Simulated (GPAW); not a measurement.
The system is V.

```
V
1.0
    -1.51435    1.51435    1.51435
     1.51435   -1.51435    1.51435
     1.51435    1.51435   -1.51435
V
1
Direct
  0.00000 0.00000 0.00000
```

- Program: GPAW 26.7.0
- Task: relaxation of cell and atoms
- Functional: PBE
- Potentials or basis: GPAW PAW data sets (gpaw-data 1.2.1)
- Cutoff: 600 eV
- Basis: pw
- k mesh: 12 × 12 × 12
- Occupations: fermi-dirac, width 0.05 eV
- Spin: collinear spin, ferromagnetic start
- Starting moments: [2.0] μB

At the start: pressure -4.3 GPa; volume 13.89 Å³/atom.

Q: How do energy, volume and symmetry change on relaxing?

A: Over 3 steps the energy falls by 4.7 meV/atom and the volume is 13.55 Å³/atom (-2.5 %); space group Im-3m (No. 229, to 0.05 Å); moment 0.00 μB per cell.

Step by step:
```tsv
step	energy change (eV)	largest force (eV/Å)	pressure (GPa)	volume (Å³)
1	0.0000	0.0000	-4.30	13.89
2	-0.0041	0.0000	-1.59	13.67
3	-0.0047	0.0000	0.03	13.55
```

Final structure:
```
V
1.0
    -1.50173    1.50173    1.50173
     1.50173   -1.50173    1.50173
     1.50173    1.50173   -1.50173
V
1
Direct
  0.00000 0.00000 0.00000
```

Caveat: each step starts from the last one's moments, so a moment once lost doesn't come back; the real-space grid changes only in steps as the cell moves.

The PBE cell relaxation behind this took 40 s of wall time on one thread of Intel Xeon Platinum 8488C (Sapphire Rapids). The host was shared, so the time is rough.
